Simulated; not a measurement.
Crystal: LaSb.

```
CELL_PARAMETERS angstrom
0.00000 3.24500 3.24500
3.24500 0.00000 3.24500
3.24500 3.24500 0.00000
ATOMIC_POSITIONS crystal
La 0.00000 0.00000 0.00000
Sb 0.50000 0.50000 0.50000
```

```yaml
Program: an electronic-structure code
Task: relaxation of cell and atoms
Functional: HSE03
Potentials_or_basis: built-in PAW
Cutoff: "420 eV (not typed: the program's choice for these potentials)"
k_mesh: 4 × 4 × 4
Occupations: fermi-dirac, width 0.05 eV
Spin: no spin polarisation
```

At the start: volume 34.17 Å³/atom.

**Question.** How do energy, volume and symmetry change on relaxing?

**Answer.** It ends after 4 steps and the volume is 34.93 Å³/atom (+2.2 %); space group Fm-3m (No. 225, to 0.05 Å).

Step by step:
| step | energy change (eV) | largest force (eV/Å) | volume (Å³) |
| --- | --- | --- | --- |
| 1 | 0.0000 | 0.0000 | 68.34 |
| 2 | -0.0022 | 0.0000 | 70.96 |
| 3 | -0.0055 | 0.0000 | 69.85 |
| 4 | -0.0057 | 0.0000 | 69.85 |

Final structure:
```
CELL_PARAMETERS angstrom
0.00000 3.26875 3.26875
3.26875 0.00000 3.26875
3.26875 3.26875 0.00000
ATOMIC_POSITIONS crystal
La 0.00000 0.00000 0.00000
Sb 0.50000 0.50000 0.50000
```

Caveat: the k mesh is coarse (spacing up to 0.42 Å⁻¹), so the values aren't converged, least of all with exact exchange; the magnetic or orbital state may not be the lowest; the plane-wave basis is chosen anew once the cell has moved, so the energies of steps on either side of that aren't comparable; the PAW data sets come from PBE, with cores solved anew for the run's functional, which leaves a small shift of forces and pressure.

The HSE03 cell relaxation behind this (2 atoms in its input) needed 37 s on one NVIDIA H100 GPU, with 2 threads of AMD EPYC 7R13 (Zen 3). The host was shared with other jobs. The program was a development build.
